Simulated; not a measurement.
An input for Li2H2SO5

```yaml
crystal:
  lattice:
    - [5.4537, 0.0, 0.0]
    - [0.0, 4.857, 0.0]
    - [-2.4396874813, 0.0, 7.800794354]
  atoms:
    - { symbol: Li, position: [0.3043473887, 0.5037412691, 0.9936122839] }
    - { symbol: Li, position: [0.6956526113, 1.0037412691, 0.0063877161] }
    - { symbol: Li, position: [0.559841152, 0.4939544565, 0.3956322417] }
    - { symbol: Li, position: [0.440158848, 0.9939544565, 0.6043677583] }
    - { symbol: H, position: [0.9723903083, 0.3781720779, 0.316984538] }
    - { symbol: H, position: [0.0276096917, 0.8781720779, 0.683015462] }
    - { symbol: H, position: [0.0092106903, 0.6229874139, 0.4538906568] }
    - { symbol: H, position: [0.9907893097, 0.1229874139, 0.5461093432] }
    - { symbol: S, position: [0.2919458425, 0.0065948291, 0.2082683967] }
    - { symbol: S, position: [0.7080541575, 0.5065948291, 0.7917316033] }
    - { symbol: O, position: [0.017480686, 0.0833061639, 0.1731961865] }
    - { symbol: O, position: [0.982519314, 0.5833061639, 0.8268038135] }
    - { symbol: O, position: [0.441293598, 0.1170133687, 0.3799823254] }
    - { symbol: O, position: [0.558706402, 0.6170133687, 0.6200176746] }
    - { symbol: O, position: [0.396122817, 0.1278666389, 0.0742232495] }
    - { symbol: O, position: [0.603877183, 0.6278666389, 0.9257767505] }
    - { symbol: O, position: [0.3236368616, 0.7005074152, 0.209302844] }
    - { symbol: O, position: [0.6763631384, 0.2005074152, 0.790697156] }
    - { symbol: O, position: [0.9157620607, 0.4510563668, 0.4118663889] }
    - { symbol: O, position: [0.0842379393, 0.9510563668, 0.5881336111] }
kpoints:
  mp_grid: { grid: [4, 4, 3] }
scf:
  occupations: { method: fermi_dirac, width: 0.02 }
  max_iter: 60
hamiltonian:
  xc: pbe
  pseudopotentials: { kind: nc }
output:
  forces: true
  stress: true
  populations: true
  efg:
    quadrupole_moments_barn: { Li: -0.0401, H: 0.00285783, S: -0.0694, O: -0.02558 }
    contact_densities: true
magnetization:
  spin_polarized: true
  spin_orbit: true
```

```sh
dft run input.yaml --threads 1 --pin off --max-ram 3072MiB --backend cpu --events-out ev --progress --plain --runs-dir out
```

(1) Does this calculation finish, and if not, why?

## Answers

(1) The input was rejected before any iteration. The input holds spin-orbit coupling on scalar files. The program says:

```
Error: 3 input errors — fix all and re-run
  1. inconsistent input (magnetization.spin_orbit, magnetization.noncollinear): true requires noncollinear: true — spin–orbit coupling acts on 2-spinor wavefunctions; set both flags
  2. inconsistent input (magnetization.spin_orbit, hamiltonian.pseudopotentials.kind): true requires a fully-relativistic hamiltonian.pseudopotentials.kind (nc_fr or paw_fr), or kind: all_electron without datasets and paw, which then solves Dirac's equation on LAPW. paw_fr resolves this project's PAW files (source: dft) by j as it reads them
```

Against a sound input the change was `magnetization`: not typed → {spin_polarized: true, spin_orbit: true}; `hamiltonian.pseudopotentials`: {kind: paw} → {kind: nc}; `scf.max_iter`: not typed → 60.

With the sound settings the run converges and gives V_zz (10²¹ V/m²) Li1 -0.069 (η 0.22), Li3 -0.063 (η 0.62), H5 3.60 (η 0.10), H7 3.48 (η 0.11), S -0.62 (η 0.18), O11 13.61 (η 0.11), among others; a site carries the number of its first atom in the input. These hold for the positions as typed, which a relaxation reached. With these PAW files V_zz is typically within 2 to 3 % of all-electron values, but misses above 10 % occur on Li. The lattice is static: at room temperature water may turn and average the couplings of its hydrogen. The database positions were far from equilibrium, so the relaxed structure may not be the compound's real one.
